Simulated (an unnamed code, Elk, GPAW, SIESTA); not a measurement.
## Sb: 4 runs at one level of theory

```
Sb
1.0
     4.52770    0.00000    0.00000
     0.00000    4.42110    0.00000
    -1.32052    0.00000    6.36435
Sb
4
Cartesian
  0.6363 1.1053 4.3511
  3.2336 3.3158 4.8545
  -0.0264 1.1053 1.5099
  2.5709 3.3158 2.0132
```

This isn't the form of Sb at room conditions, which is rhombohedral.

Alike in all runs: task single point; functional PBEsol; k mesh 6 × 6 × 4; occupations fermi-dirac, width 0.05 eV; no spin polarisation; no spin-orbit coupling. Pressure is positive in compression and, in plane waves, holds the error of the finite cutoff.

```
                                                                                      program and potentials  plane-wave cutoff (eV)         notes  band gap (eV)  pressure (GPa)  largest force (eV/Å)
                                                           GPAW, PAW data sets generated for this functional                     600             -         no gap           -2.60                 0.167
SIESTA, files PseudoDojo sr-pbesol-0.4.1-standard, DZP (energy shift 0.003 Ry; two zetas on semicore shells)                       -  atomic basis         no gap           -1.31                 0.311
                                                             unnamed, all-electron LAPW, scalar-relativistic                       -             -         no gap           -2.35                 0.145
                                                                       Elk, all-electron APW+lo, large basis                       -             -         no gap               -                 0.133
```

Force on atom 2 (Sb), eV/Å:

```json
{"program and potentials": "GPAW, PAW data sets generated for this functional", "x": "0.138", "y": "0.000", "z": "-0.095"}
{"program and potentials": "SIESTA, files PseudoDojo sr-pbesol-0.4.1-standard, DZP (energy shift 0.003 Ry; two zetas on semicore shells)", "x": "-0.005", "y": "0.000", "z": "0.214"}
{"program and potentials": "unnamed code, all-electron LAPW, scalar-relativistic", "x": "0.128", "y": "0.000", "z": "-0.069"}
{"program and potentials": "Elk, all-electron APW+lo, large basis", "x": "0.121", "y": "0.000", "z": "-0.056"}
```

None finds a gap. The pressure spans -2.60 (GPAW, PAW data sets generated for this functional) to -1.31 GPa (SIESTA, files PseudoDojo sr-pbesol-0.4.1-standard, DZP (energy shift 0.003 Ry; two zetas on semicore shells)), with all-electron results at -2.35. Rows in atomic bases carry the error of their basis and grid, which can be large.

The functional is the same throughout but for its coding, so the spread measures potentials, basis and numerics; runs on potential files found faulty are left out.

Wall-clock times with 4 atoms in the input: PBEsol single point in the unnamed code, 29 s on 2 threads, on Arm Neoverse V1 or Arm Neoverse V2. The hosts were shared, so the times are rough. The unnamed code was a development build.
